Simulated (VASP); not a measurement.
Wanted: the native input for a VASP 6.6.1 run.

```yaml
Task: relaxation of the atoms
Functional: PBE
Dispersion: D4
Potentials_or_basis: VASP PAW PBE potentials, release 64 (Ag, Au)
Cutoff: 520 eV
k_mesh: 10 × 10 × 1
Occupations: gaussian, width 0.05 eV
Spin: no spin polarisation
Dipole_correction: yes
Atoms_held_fixed_from_0: "[0, 3]"
Further_INCAR_settings: ALGO = Fast; EDIFF = 1e-07; IBRION = 2; EDIFFG = -0.005; NSW = 60
```

The structure of Ag3Au2 lies in POSCAR:

```
Ag3Au2
1.0
    2.9151757342      0.0000000000      0.0000000000
   -1.4575878671      2.5246162423      0.0000000000
    0.0000000000      0.0000000000     24.4612821566
Ag Au
3 2
Selective dynamics
Direct
    0.6666666667      0.3333333333      0.3066069862  F F F
    0.3333333334      0.6666666667      0.5000000000  T T T
    0.0000000000      0.0000000000      0.6933930138  T T T
    0.0000000000      0.0000000000      0.4033034931  F F F
    0.6666666667      0.3333333333      0.5966965069  T T T
```

The cell isn't the ideal one: the (0 0 1) slab of AgAu, cut from the database cell, not relaxed.

The input as run:

INCAR

```
SYSTEM = Ag3Au2
PREC = Accurate
ENCUT = 520
EDIFF = 1E-7
ISMEAR = 0
SIGMA = 0.05
LREAL = .FALSE.
LASPH = .TRUE.
NELM = 60
ALGO = Fast
ISIF = 2
LWAVE = .FALSE.
LCHARG = .FALSE.
LDIPOL = .TRUE.
IDIPOL = 3
DIPOL = 0.5 0.5 0.500
GGA = PE
IVDW = 13
IBRION = 2
NSW = 60
EDIFFG = -0.005
```

KPOINTS

```
Automatic mesh
0
G
  10 10 1
  0 0 0
```

Potentials or basis: VASP PAW PBE potentials, release 64 (Ag, Au).

Launch:

```sh
$ cat potpaw_PBE.64/Ag/POTCAR potpaw_PBE.64/Au/POTCAR > POTCAR
$ mpirun -np 1 vasp_std > vasp.out
```

It gave:

```
Energy gained by relaxing  : 1.5 meV/atom
Ionic steps                : 13
Band gap on the k mesh     : none (metal or under the smearing width)
Dispersion energy per atom : -0.516 eV
```

Wall time 16 min on 1 thread of Intel(R) Xeon(R) Platinum 8559C (Emerald Rapids), with other jobs on the host, peak memory 0.39 GiB.
